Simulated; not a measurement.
Runs of the program on YN. Symmetry: F-43m, No. 216, cubic system. Conventional cell: a = 5.296 Å, b = 5.296 Å, c = 5.296 Å, α = 90.00°, β = 90.00°, γ = 90.00°. Around Y (site symmetry -43m) lie 4 N at 2.29 Å. N (site symmetry -43m) is surrounded by 4 Y at 2.29 Å. The cell comes from a database or a generator and needn't be the stable form of this composition.

```tsv
task	level	cell	k mesh	cutoff (eV)	smearing	level	run kind	N empty bands	ecut chi	band energy target	gap on the mesh (eV)	V0 of scaled cells (Å³/atom)	relaxed volume (Å³/atom)	B0 (GPa)
relaxation of cell and atoms	BLYP	relaxed	9 × 9 × 9	420	fermi-dirac 0.05 eV	-	-	-	-	-	2.26	-	(a)	-
band structure	PBE0	as given	6 × 6 × 6	420	fixed	pbe0	scf	-	-	-	3.70	-	-	-
relaxation of cell and atoms	B3LYP	relaxed	5 × 5 × 5	420	fermi-dirac 0.05 eV	-	-	-	-	-	3.79	-	18.60	-
band structure	PBE0	as given	5 × 5 × 5	420	fermi-dirac 0.05 eV	-	-	-	-	-	3.92	-	-	-
equation of state	HSE06	as given	6 × 6 × 6	420	fermi-dirac 0.05 eV	-	-	-	-	-	-	18.12	-	120
band structure	r2SCANh	as given	5 × 5 × 5	500	fermi-dirac 0.05 eV	-	-	-	-	-	3.27	-	-	-
equation of state	PBEsol	as given	9 × 9 × 9	420	fermi-dirac 0.05 eV	-	-	-	-	-	-	(b)	-	119
```

Alike in all rows: potentials or basis built-in PAW; no spin polarisation.

**Question.** Estimate the missing entries.

**Answer.** (a) 18.94; (b) 17.84.

Caveats: the PAW data sets come from PBE, with cores solved anew for the run's functional, which leaves a small shift of forces and pressure; the potentials were made for another functional, which shifts forces and pressure (some runs); odd divisions of the mesh miss points on the zone boundary, where band edges often lie, so the gap on the mesh can be too wide (some runs); the plane-wave basis is chosen anew once the cell has moved, so the energies of steps on either side of that aren't comparable (some runs); the k mesh misses the band edges, so the gap on the mesh is wider than the one along the path (some runs).

A k mesh can miss the band edges, and the runs leave out spin-orbit coupling on Y.

Not every run made on this cell is shown here.

Wall time of the runs with 2 atoms in the input: BLYP cell relaxation, 4.6 s on 2 threads; PBEsol equation of state, 8.3 s on 2 threads; r2SCANh band structure, 32 s on one NVIDIA H100 GPU, with 2 threads; B3LYP cell relaxation, 33 s on one NVIDIA H100 GPU, with 2 threads; PBE0 band structure (2 runs), 18 to 49 s each on one NVIDIA H100 GPU, with 2 threads; HSE06 equation of state, 77 s on 2 threads. They ran on 2 threads of various AMD EPYC and Arm Neoverse processors, plus one NVIDIA H100 GPU for 4 of the runs. The times give a sense of scale, and aren't a controlled comparison. The hosts were shared, and the program was a development build.
